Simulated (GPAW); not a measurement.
# Sn (Im-3m) in GPAW: a series of runs

One crystal, Sn, is run at these levels: TASK, r2SCAN; tasks: equation of state.

Everything below comes from runs of GPAW 26.7.0. Logs are shortened: lines on timing, memory, paths and dates and some standing lists are left out, and cuts for length are marked. The log counts tension as positive stress, the text compression.

## 1. Starting point

Symmetry: Im-3m, No. 229, cubic system. Conventional cell: a = 3.789 Å, b = 3.789 Å, c = 3.789 Å, α = 90.00°, β = 90.00°, γ = 90.00°. Sn (site symmetry m-3m) is surrounded by 8 Sn at 3.28 Å.

This isn't the form of Sn at room conditions, which is tetragonal (white tin).

## 2. Equation of state, TASK

run.py

```python
import spglib
from ase import Atoms
from ase.eos import EquationOfState
from ase.io import Trajectory, read
from ase.units import GPa
from gpaw import GPAW, PW

atoms = read('Sn.cif')
cell, positions, numbers = spglib.find_primitive(
    (atoms.cell[:], atoms.get_scaled_positions(), atoms.numbers), symprec=1e-4)
atoms = Atoms(numbers, cell=cell, scaled_positions=positions, pbc=True)

traj = Trajectory('eos.traj', 'w')
volumes, energies = [], []
for x in [0.94, 0.96, 0.98, 1.0, 1.02, 1.04, 1.06]:
    a = atoms.copy()
    a.set_cell(atoms.cell * x**(1 / 3), scale_atoms=True)
    calc = GPAW(mode=PW(600),
                xc='MGGA_X_TASK+LDA_C_PW',
                kpts={'size': (10, 10, 10), 'gamma': True},
                occupations={'name': 'fermi-dirac', 'width': 0.05},
                nbands=14,
                convergence={'density': 1e-05, 'energy': 1e-05},
                maxiter=150,
                txt=f'eos-{x:.2f}.txt')
    a.calc = calc
    energies.append(a.get_potential_energy(force_consistent=True))
    volumes.append(a.get_volume())
    p = -a.get_stress()[:3].mean() / GPa
    calc.write(f'eos-{x:.2f}.gpw')
    traj.write(a)
    print(f'{x:.2f} {volumes[-1]:10.4f} A^3 {energies[-1]:14.6f} eV {p:9.3f} GPa', flush=True)

v0, e0, B = EquationOfState(volumes, energies, eos='birchmurnaghan').fit()
print(f'V0 = {v0:.4f} A^3, E0 = {e0:.6f} eV, B0 = {B / GPa:.2f} GPa')
```

Sn.cif

```cif
data_Sn
_cell_length_a 3.78930364
_cell_length_b 3.78930364
_cell_length_c 3.78930364
_cell_angle_alpha 90.00000000
_cell_angle_beta 90.00000000
_cell_angle_gamma 90.00000000
_space_group_name_H-M_alt 'Im-3m'
_space_group_name_Hall '-I 4 2 3'
_space_group_IT_number 229
loop_
_space_group_symop_operation_xyz
'x,y,z'
'-x,-y,-z'
'-y,x,z'
'y,-x,-z'
'-x,-y,z'
'x,y,-z'
'y,-x,z'
'-y,x,-z'
'x,-y,-z'
'-x,y,z'
'-y,-x,-z'
'y,x,z'
'-x,y,-z'
'x,-y,z'
'y,x,-z'
'-y,-x,z'
'z,x,y'
'-z,-x,-y'
'z,-y,x'
'-z,y,-x'
'z,-x,-y'
'-z,x,y'
'z,y,-x'
'-z,-y,x'
'-z,x,-y'
'z,-x,y'
'-z,-y,-x'
'z,y,x'
'-z,-x,y'
'z,x,-y'
'-z,y,x'
'z,-y,-x'
'y,z,x'
'-y,-z,-x'
'x,z,-y'
'-x,-z,y'
'-y,z,-x'
'y,-z,x'
'-x,z,y'
'x,-z,-y'
'-y,-z,x'
'y,z,-x'
'-x,-z,-y'
'x,z,y'
'y,-z,-x'
'-y,z,x'
'x,-z,y'
'-x,z,-y'
'x+1/2,y+1/2,z+1/2'
'-x+1/2,-y+1/2,-z+1/2'
'-y+1/2,x+1/2,z+1/2'
'y+1/2,-x+1/2,-z+1/2'
'-x+1/2,-y+1/2,z+1/2'
'x+1/2,y+1/2,-z+1/2'
'y+1/2,-x+1/2,z+1/2'
'-y+1/2,x+1/2,-z+1/2'
'x+1/2,-y+1/2,-z+1/2'
'-x+1/2,y+1/2,z+1/2'
'-y+1/2,-x+1/2,-z+1/2'
'y+1/2,x+1/2,z+1/2'
'-x+1/2,y+1/2,-z+1/2'
'x+1/2,-y+1/2,z+1/2'
'y+1/2,x+1/2,-z+1/2'
'-y+1/2,-x+1/2,z+1/2'
'z+1/2,x+1/2,y+1/2'
'-z+1/2,-x+1/2,-y+1/2'
'z+1/2,-y+1/2,x+1/2'
'-z+1/2,y+1/2,-x+1/2'
'z+1/2,-x+1/2,-y+1/2'
'-z+1/2,x+1/2,y+1/2'
'z+1/2,y+1/2,-x+1/2'
'-z+1/2,-y+1/2,x+1/2'
'-z+1/2,x+1/2,-y+1/2'
'z+1/2,-x+1/2,y+1/2'
'-z+1/2,-y+1/2,-x+1/2'
'z+1/2,y+1/2,x+1/2'
'-z+1/2,-x+1/2,y+1/2'
'z+1/2,x+1/2,-y+1/2'
'-z+1/2,y+1/2,x+1/2'
'z+1/2,-y+1/2,-x+1/2'
'y+1/2,z+1/2,x+1/2'
'-y+1/2,-z+1/2,-x+1/2'
'x+1/2,z+1/2,-y+1/2'
'-x+1/2,-z+1/2,y+1/2'
'-y+1/2,z+1/2,-x+1/2'
'y+1/2,-z+1/2,x+1/2'
'-x+1/2,z+1/2,y+1/2'
'x+1/2,-z+1/2,-y+1/2'
'-y+1/2,-z+1/2,x+1/2'
'y+1/2,z+1/2,-x+1/2'
'-x+1/2,-z+1/2,-y+1/2'
'x+1/2,z+1/2,y+1/2'
'y+1/2,-z+1/2,-x+1/2'
'-y+1/2,z+1/2,x+1/2'
'x+1/2,-z+1/2,y+1/2'
'-x+1/2,z+1/2,-y+1/2'
loop_
_atom_site_label
_atom_site_type_symbol
_atom_site_symmetry_multiplicity
_atom_site_Wyckoff_symbol
_atom_site_fract_x
_atom_site_fract_y
_atom_site_fract_z
_atom_site_occupancy
Sn1 Sn 2 a 0.0000000000 0.0000000000 0.0000000000 1
```

Potentials or basis: GPAW PAW data sets (gpaw-data 1.2.1), pw.

Command:

```
$ OMP_NUM_THREADS=1 python run.py
```

What it wrote:

```text
__  _  _
 | _ |_)|_||  |
 |__||  | ||/\| - 26.7.0

Input parameters:
  mode=PW(ecut=600.0),
  convergence={'density': 1e-05, 'energy': 1e-05},
  kpts=MonkhorstPack(size=(10, 10, 10), gamma=True),
  maxiter=150,
  nbands=14,
  occupations=Occupations(name='fermi-dirac', width=0.05),
  xc=XC(name='MGGA_X_TASK+LDA_C_PW')

Diagonalizing LCAO Hamiltonian
Converting LCAO to pw mode

       Sn

Atoms  # Å, Bohr magnetons
|   | symbol |        x |        y |        z |    initial magnetic moments |
|---|--------|----------|----------|----------|-----------------------------|
| 0 |     Sn | 0.000000 | 0.000000 | 0.000000 | ( 0.0000,  0.0000,  0.0000) |

Unit cell  # Å
| periodic |         x |         y |         z |  lengths |     angles |
|----------|-----------|-----------|-----------|----------|------------|
|      yes | -1.855975 |  1.855975 |  1.855975 | 3.214642 | 109.471221 |
|      yes |  1.855975 | -1.855975 |  1.855975 | 3.214642 | 109.471221 |
|      yes |  1.855975 |  1.855975 | -1.855975 | 3.214642 | 109.471221 |

Number of symmetries: 48
Symmetry operations  # r_c * U_cc + t_c -> r_c
|    | kind |            matrix            |
|----|------|------------------------------|
|  0 |  σ   |  1, 1, 1,  0, 0,-1,  0,-1, 0 |
|  1 |  C4  |  1, 1, 1,  0, 0,-1, -1, 0, 0 |
|  2 |  C2  |  1, 1, 1,  0,-1, 0,  0, 0,-1 |
|  3 |  S6  |  1, 1, 1,  0,-1, 0, -1, 0, 0 |
|  4 |  S6  |  1, 1, 1, -1, 0, 0,  0, 0,-1 |
|  5 |  C4  |  1, 1, 1, -1, 0, 0,  0,-1, 0 |
|  6 |  E   |  1, 0, 0,  0, 1, 0,  0, 0, 1 |
|  7 |  σ   |  1, 0, 0,  0, 1, 0, -1,-1,-1 |
|  8 |  σ   |  1, 0, 0,  0, 0, 1,  0, 1, 0 |
|  9 |  C3  |  1, 0, 0,  0, 0, 1, -1,-1,-1 |
| 10 |  C3  |  1, 0, 0, -1,-1,-1,  0, 1, 0 |
| 11 |  σ   |  1, 0, 0, -1,-1,-1,  0, 0, 1 |
| 12 |  σ   |  0, 1, 0,  1, 0, 0,  0, 0, 1 |
| 13 |  C2  |  0, 1, 0,  1, 0, 0, -1,-1,-1 |
| 14 |  C3  |  0, 1, 0,  0, 0, 1,  1, 0, 0 |
| 15 |  S4  |  0, 1, 0,  0, 0, 1, -1,-1,-1 |
| 16 |  S4  |  0, 1, 0, -1,-1,-1,  1, 0, 0 |
| 17 |  C3  |  0, 1, 0, -1,-1,-1,  0, 0, 1 |
| 18 |  C3  |  0, 0, 1,  1, 0, 0,  0, 1, 0 |
| 19 |  S4  |  0, 0, 1,  1, 0, 0, -1,-1,-1 |
| 20 |  σ   |  0, 0, 1,  0, 1, 0,  1, 0, 0 |
| 21 |  C3  |  0, 0, 1,  0, 1, 0, -1,-1,-1 |
| 22 |  C2  |  0, 0, 1, -1,-1,-1,  1, 0, 0 |
| 23 |  S4  |  0, 0, 1, -1,-1,-1,  0, 1, 0 |
| 24 |  C4  |  0, 0,-1,  1, 1, 1,  0,-1, 0 |
| 25 |  σ   |  0, 0,-1,  1, 1, 1, -1, 0, 0 |
| 26 |  S6  |  0, 0,-1,  0,-1, 0,  1, 1, 1 |
| 27 |  C2  |  0, 0,-1,  0,-1, 0, -1, 0, 0 |
| 28 |  C4  |  0, 0,-1, -1, 0, 0,  1, 1, 1 |
| 29 |  S6  |  0, 0,-1, -1, 0, 0,  0,-1, 0 |
| 30 |  S6  |  0,-1, 0,  1, 1, 1,  0, 0,-1 |
| 31 |  C4  |  0,-1, 0,  1, 1, 1, -1, 0, 0 |
| 32 |  C4  |  0,-1, 0,  0, 0,-1,  1, 1, 1 |
| 33 |  S6  |  0,-1, 0,  0, 0,-1, -1, 0, 0 |
| 34 |  σ   |  0,-1, 0, -1, 0, 0,  1, 1, 1 |
| 35 |  C2  |  0,-1, 0, -1, 0, 0,  0, 0,-1 |
| 36 |  C2  | -1, 0, 0,  1, 1, 1,  0, 0,-1 |
| 37 |  S6  | -1, 0, 0,  1, 1, 1,  0,-1, 0 |
| 38 |  S6  | -1, 0, 0,  0, 0,-1,  1, 1, 1 |
| 39 |  C2  | -1, 0, 0,  0, 0,-1,  0,-1, 0 |
| 40 |  C2  | -1, 0, 0,  0,-1, 0,  1, 1, 1 |
| 41 |  i   | -1, 0, 0,  0,-1, 0,  0, 0,-1 |
| 42 |  S4  | -1,-1,-1,  1, 0, 0,  0, 1, 0 |
| 43 |  C3  | -1,-1,-1,  1, 0, 0,  0, 0, 1 |
| 44 |  C3  | -1,-1,-1,  0, 1, 0,  1, 0, 0 |
| 45 |  σ   | -1,-1,-1,  0, 1, 0,  0, 0, 1 |
| 46 |  S4  | -1,-1,-1,  0, 0, 1,  1, 0, 0 |
| 47 |  C2  | -1,-1,-1,  0, 0, 1,  0, 1, 0 |

BZ-sampling:
  Number of BZ points: 1000
  Number of IBZ points: 47

  Monkhorst-Pack size: [10, 10, 10]
  Monkhorst-Pack shift: [0.05, 0.05, 0.05]

K-points  # in reciprocal-cell coordinates
|     |                                coordinates |     weight |
|-----|--------------------------------------------|------------|
|   0 | (  0.00000000,   0.00000000,   0.00000000) | 0.00100000 |
|   1 | (  0.10000000,   0.00000000,   0.00000000) | 0.01200000 |
|   2 | (  0.10000000,   0.10000000,  -0.10000000) | 0.00600000 |
|   3 | (  0.20000000,   0.00000000,  -0.10000000) | 0.02400000 |
|   4 | (  0.20000000,   0.00000000,   0.00000000) | 0.01200000 |
|   5 | (  0.20000000,   0.10000000,  -0.10000000) | 0.02400000 |
|   6 | (  0.20000000,   0.20000000,  -0.20000000) | 0.00600000 |
|   7 | (  0.30000000,  -0.10000000,  -0.10000000) | 0.00800000 |
|   8 | (  0.30000000,   0.00000000,  -0.10000000) | 0.04800000 |
|   9 | (  0.30000000,   0.00000000,   0.00000000) | 0.01200000 |
| ... |                                            |            |
|  46 | (  0.50000000,   0.50000000,   0.50000000) | 0.00100000 |

Plane wave coefficients: 887
Cutoff: 600.0 eV

Spin-components: 1 (collinear spins)
Bands:           14
Projectors:      6
Spin-degeneracy: 2
Datatype:        complex128

Parallelization:
  kpt:    1
  domain: 1
  band:   1

Density:
  Valence electrons: 14.0
  Components: 1
  Grid points: [20 20 20]
  Charge: 0.0  # |e|

Potential:
  Grid points: [20 20 20]

species:
  Sn:
    name:    Tin
    Z:       50.0
    valence: 14
    core:    36
    charge:  0.0  # [|e|]
    compensation charges:
      type: gauss
      rc: 0.38  # [Å]
      lmax: 2
    cutoffs:
      filter: 2.23  # [Å]
      core: 2.35  # [Å]
    projectors
    | kind |    occ | energy [eV] | rcut [Å] |
    |------|--------|-------------|----------|
    |   5s |  2.000 |     -10.538 |    1.201 |
    |   5p |  2.000 |      -3.696 |    1.270 |
    |   4d | 10.000 |     -25.845 |    1.185 |
    |    s |        |      16.674 |    1.201 |
    |    p |        |      23.515 |    1.270 |
    |    d |        |       1.367 |    1.185 |

    Using partial waves for Sn as LCAO basis

Reference energy: -168010.693307  # eV

eigensolver:
  PPCG
  Converge bands: occupied
  niter=2

density mixing:
  MSR1-Mixer
  Pratt-step length: 0.05
  Maximum mixing coefficient: 0.75
  Old densities: 10
  SVD Regularization: 0.005
  Good broyden scale: 1.0
  Trust region scale: 1.0
  Backstep threshold: 4.0
  History deletion threshold: 6.0
  Fourier metric: weight=20.0, sigma=0.015

occupation numbers:
  Fermi-Dirac:
    width: 0.0500  # eV

poisson solver:
  ecut: 4800.0  # eV

xc functional:
  name: MGGA_X_TASK+LDA_C_PW with 2 nearest neighbor stencil

convergence criteria:
- Maximum integral of absolute [dens]ity change: 1e-05 electrons / valence electron
- Maximum [total energy] change in last 3 cyles: 1e-05 eV / valence electron
- Maximum integral of absolute [eigenst]ate change: 4e-08 eV^2 / valence electron
maximum number of iterations: 150

SCF iterations
|iter     | |      energy | eigst |  dens |
|---------|-|-------------|-------|-------|
|iter:   1| |   13.426133 | +0.17 |       |
|iter:   2| |   21.458783 | -0.47 | -1.69 |
|iter:   3| |   21.461332 | -2.55 | -1.87 |
|iter:   4| |   21.449760 | -3.20 | -1.93 |
|iter:   5| |   21.436509 | -2.97 | -2.04 |
|iter:   6| |   21.430776 | -2.98 | -2.32 |
|iter:   7| |   21.431011 | -4.91 | -2.96 |
|iter:   8| |   21.431233 | -4.18 | -2.95 |
|iter:   9| |   21.431379 | -4.95 | -3.05 |
|iter:  10| |   21.431411 | -5.91 | -3.07 |
|iter:  11| |   21.431374c| -5.42 | -3.14 |
|iter:  12| |   21.431388c| -5.13 | -3.24 |
|iter:  13| |   21.431297c| -4.39 | -3.45 |
|iter:  14| |   21.431297c| -6.68 | -4.19 |
|iter:  15| |   21.431297c| -7.84c| -4.61 |
|iter:  16| |   21.431297c| -7.82c| -4.95 |
|iter:  17| |   21.431297c| -8.84c| -6.34c|

Converged in 17 steps
Energy contributions relative to reference atoms: (reference = -168010.693307)

Energy contributions:
  Kinetic:          20.905782
  Coulomb:         -19.741549
  Zero:              0.343831
  External:          0.000000
  Xc:               19.925552
  Entropy:          -0.004639
  Spinorbit:         0.000000
  ----------------------------
  Free energy:      21.428978
  Extrapolated:     21.431297

dipole moment: (-6.297200, -6.297200, -6.297200)  # |e|*Ang

Fermi level: 7.992
Eigenvalues  # (at kpt = [0.000, 0.000, 0.000])
| band index |      eig [eV] | occ [0-2] |
|------------|---------------|-----------|
|          0 |       -15.035 |     2.000 |
|          1 |       -15.035 |     2.000 |
|          2 |       -15.035 |     2.000 |
|          3 |       -14.829 |     2.000 |
|          4 |       -14.829 |     2.000 |
|          5 |        -5.089 |     2.000 |
|          6 |        17.665 |     0.000 |
|          7 |        17.665 |     0.000 |
|          8 |        17.665 |     0.000 |
|          9 |        22.316 |     0.000 |
|         10 |        22.316 |     0.000 |
|         11 |        22.316 |     0.000 |
|         12 |        22.731 |     0.000 |
|         13 |        22.731 |     0.000 |

No gap
No difference between direct/indirect transitions

Stress tensor  # eV/Ang^3
|         x |         y |         z |
|-----------|-----------|-----------|
| -0.038997 |  0.000000 |  0.000000 |
|  0.000000 | -0.038997 |  0.000000 |
|  0.000000 |  0.000000 | -0.038997 |

# Writing to eos-0.94.gpw (mode='')
```

Wall time 5.6 min (1 thread of Arm Neoverse V1, shared host); peak memory 0.75 GiB.

What came out:

```
Equilibrium volume : 29.00 Å³/atom (rough: see the caveat)
Bulk modulus       : 37 GPa (rough)
```

Energy against volume, from the lowest point:
```
volume (Å³/atom)  energy (meV/atom)
          25.573              59.32
          26.117              40.27
          26.661              25.44
          27.205              14.35
          27.749               6.66
          28.293               1.99
          28.837               0.00
```

Caveat: the minimum lies near or beyond the end of the volumes run; the PAW data sets were made with another functional, which shifts forces and pressure a little.

## 3. Equation of state, r2SCAN

run.py: that of step 2 with these lines changed.

```diff
@@ -1,5 +1,4 @@
-import spglib
 from ase import Atoms
 from ase.eos import EquationOfState
-from ase.io import Trajectory, read
+from ase.io import Trajectory
 from ase.units import GPa
@@ -7,6 +6,8 @@
 
-atoms = read('Sn.cif')
-cell, positions, numbers = spglib.find_primitive(
-    (atoms.cell[:], atoms.get_scaled_positions(), atoms.numbers), symprec=1e-4)
-atoms = Atoms(numbers, cell=cell, scaled_positions=positions, pbc=True)
+atoms = Atoms(['Sn'],
+              cell=[[-1.8946518192, 1.8946518192, 1.8946518192],
+                    [1.8946518192, -1.8946518192, 1.8946518192],
+                    [1.8946518192, 1.8946518192, -1.8946518192]],
+              scaled_positions=[[0.0, 0.0, 0.0]],
+              pbc=True)
 
@@ -18,3 +19,3 @@
     calc = GPAW(mode=PW(600),
-                xc='MGGA_X_TASK+LDA_C_PW',
+                xc='MGGA_X_R2SCAN+MGGA_C_R2SCAN',
                 kpts={'size': (10, 10, 10), 'gamma': True},
```

Potentials or basis: GPAW PAW data sets (gpaw-data 1.2.1), pw.

Command:

```
$ OMP_NUM_THREADS=1 python run.py
```

Wall time 3.7 min (1 thread of Arm Neoverse V2, shared host); peak memory 0.65 GiB.

Results (log left out):

| Quantity | Value |
| --- | --- |
| Equilibrium volume | 26.74 Å³/atom (rough: see the caveat) |
| Bulk modulus | 50 GPa (rough) |

Energy against volume, from the lowest point:
```csv
volume (Å³/atom),energy (meV/atom)
25.573,8.57
26.117,2.30
26.661,0.00
27.205,1.17
27.749,5.43
28.293,12.43
28.837,21.86
```

Caveat: the PAW data sets were made with another functional, which shifts forces and pressure a little.
